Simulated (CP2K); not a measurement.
The system is SiOs.

```
CELL_PARAMETERS angstrom
2.93779 0.00000 0.00000
0.00000 2.93779 0.00000
0.00000 0.00000 2.93779
ATOMIC_POSITIONS crystal
Os 0.00000 0.00000 0.00000
Si 0.50000 0.50000 0.50000
```

The cell comes from a database or a generator and needn't be the stable form of this composition.

Base run:

- Program: CP2K 2026.2
- Functional: PBE
- Potentials or basis: POTENTIAL_UZH Os GTH-PBE-q16, Si GTH-PBE-q4; TZVP-MOLOPT-PBE-GTH basis
- Density cutoff: 6123 eV
- k mesh: 9 × 9 × 9
- Occupations: gaussian, width 0.1 eV
- Spin: no spin polarisation

Its results: band gap on the k mesh none (metal or under the smearing width); pressure 5.5 GPa.

Q: The run is repeated on the same cell with these changes: functional from PBE to PBEsol. What comes out?

A: Band gap on the k mesh none (metal or under the smearing width); pressure 0.4 GPa.

PBEsol binds more tightly than PBE, so the same cell stands under less pressure.

Caveats: the basis of atomic orbitals isn't converged, which shifts pressures, moduli and gaps; the potentials were made for another functional, which shifts forces and pressure (some runs).

Wall-clock times with 2 atoms in the input: PBE single point, 66 s; PBEsol single point, 71 s. They ran on one thread of Arm Neoverse V2. Launch command: `OMP_NUM_THREADS=1 cp2k.psmp -i sios_scf.inp -o sios_scf.out`. Each time covers all that its run computed. The hosts were shared with other jobs, which can slow a run.
